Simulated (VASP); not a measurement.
The system is NbH2.

```
CELL_PARAMETERS angstrom
0.00000 2.28150 2.28150
2.28150 0.00000 2.28150
2.28150 2.28150 0.00000
ATOMIC_POSITIONS crystal
Nb 0.00000 0.00000 0.00000
H 0.75000 0.75000 0.75000
H 0.25000 0.25000 0.25000
```

| Property | Result |
| --- | --- |
| Program | VASP 6.6.1 |
| Task | single point |
| Functional | PBE |
| Potentials or basis | VASP PAW PBE potentials, release 64 (Nb_sv, H) |
| Cutoff | 520 eV |
| k mesh | 10 × 10 × 10 |
| Occupations | fermi-dirac, width 0.05 eV |
| Spin | no spin polarisation |

On this cell: pressure -0.9 GPa; largest force zero by symmetry; band gap on the k mesh none (metal or under the smearing width).

The same run follows on a disturbed copy (atoms moved at random, drawn with an rms of 0.05 Å):

```
Nb H
1.0
     0.00000    2.28150    2.28150
     2.28150    0.00000    2.28150
     2.28150    2.28150    0.00000
Nb H
1 2
Direct
  0.01677 0.99267 0.00338
  0.75739 0.73984 0.74949
  0.24465 0.25261 0.24535
```

Problem. What changes?

Solution. The energy (extrapolated to zero smearing) moves by +5.2 meV/atom; pressure -0.6 GPa; largest force 0.456 eV/Å; band gap on the k mesh none (metal or under the smearing width).

Forces on the atoms (eV/Å):
```
Nb  -0.063 -0.396 -0.217
H    0.067  0.081  0.108
H   -0.004  0.315  0.110
```

Stress tensor (GPa, compression positive):
```
-0.51  0.01  1.28
 0.01 -0.77 -0.44
 1.28 -0.44 -0.58
```

Of two timed runs behind this (PBE single point; inputs of 3 atoms), the shorter took 38 s of wall time and the longer 4 min, on one MPI rank of AMD EPYC 7R43 (Zen 3). Launch command: `mpirun -np 1 vasp_std > vasp.out`. The hosts were shared, so the times are rough.
